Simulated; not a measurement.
A run of the program is set up as follows.

The input input.yaml:

```yaml
crystal:
  lattice:
    - [2.9329758316, 0.0, 0.0]
    - [1.1360450753, 7.2714389683, 0.0]
    - [1.2852847773, -0.0014234636, 7.3028941829]
  atoms:
    - { symbol: V, position: [0.332901, 0.818868, 0.481425], spin: 2.0 }
    - { symbol: V, position: [0.826388, 0.518521, 0.819471], spin: 2.0 }
    - { symbol: V, position: [0.173612, 0.481479, 0.180529], spin: 2.0 }
    - { symbol: V, position: [0.667099, 0.181132, 0.518575], spin: 2.0 }
    - { symbol: O, position: [0.214812, 0.63417, 0.94617] }
    - { symbol: O, position: [0.824, 0.946111, 0.366333] }
    - { symbol: O, position: [0.785188, 0.36583, 0.05383] }
    - { symbol: O, position: [0.176, 0.053889, 0.633667] }
    - { symbol: O, position: [0.130016, 0.296224, 0.380501] }
    - { symbol: O, position: [0.518604, 0.621017, 0.293706] }
    - { symbol: O, position: [0.481396, 0.378983, 0.706294] }
    - { symbol: O, position: [0.869984, 0.703776, 0.619499] }
hamiltonian:
  xc: blyp
  pseudopotentials: { kind: paw }
  dispersion: d3bj
magnetization:
  spin_polarized: true
kpoints:
  mp_grid: { grid: [9, 4, 4] }
scf:
  occupations: { method: fermi_dirac, width: 0.05 }
output:
  forces: true
  stress: true
relax:
  f_tol: 0.01
  max_steps: 40
  cell: { stress_tol: 0.05 }
```

Potentials or basis: built-in PAW.

Launch:

```sh
$ dft run input.yaml --threads 4 --pin off --max-ram 11264MiB --backend cpu --events-out ev --progress --plain --runs-dir out
```

**Question.** What does it give for the relaxed cell?

**Answer.** a = 2.851 Å, b = 7.227 Å, c = 7.227 Å, α = 87.78°, β = 78.63°, γ = 78.63°.

**Question.** Predict the site moments.

**Answer.** V +0.78; O -0.01, -0.05 μB.

**Question.** Estimate the space group after relaxing (to 0.05 Å).

**Answer.** I4/m (No. 87).

Final structure:
```yaml
crystal:
  lattice:
    - [2.85049, 0.06452, 0.03532]
    - [1.26406, 7.11507, 0.01680]
    - [1.33704, 0.03003, 7.10197]
  atoms:
    - { symbol: V, position: [0.36522, 0.81566, 0.45387] }
    - { symbol: V, position: [0.81907, 0.54618, 0.81568] }
    - { symbol: V, position: [0.18093, 0.45382, 0.18432] }
    - { symbol: V, position: [0.63478, 0.18434, 0.54613] }
    - { symbol: O, position: [0.19843, 0.64638, 0.95686] }
    - { symbol: O, position: [0.84477, 0.95679, 0.35365] }
    - { symbol: O, position: [0.80157, 0.35362, 0.04314] }
    - { symbol: O, position: [0.15523, 0.04321, 0.64635] }
    - { symbol: O, position: [0.16086, 0.29336, 0.38493] }
    - { symbol: O, position: [0.54582, 0.61500, 0.29341] }
    - { symbol: O, position: [0.45418, 0.38500, 0.70659] }
    - { symbol: O, position: [0.83914, 0.70664, 0.61507] }
```

Cost: the BLYP+D3(BJ) cell relaxation behind this (12 atoms in its input) took 13 min of wall time on 4 threads of Intel Xeon at 2.5 GHz (Skylake/Cascade Lake), with a peak memory of 1.4 GiB. The host was shared, and the program was a development build.
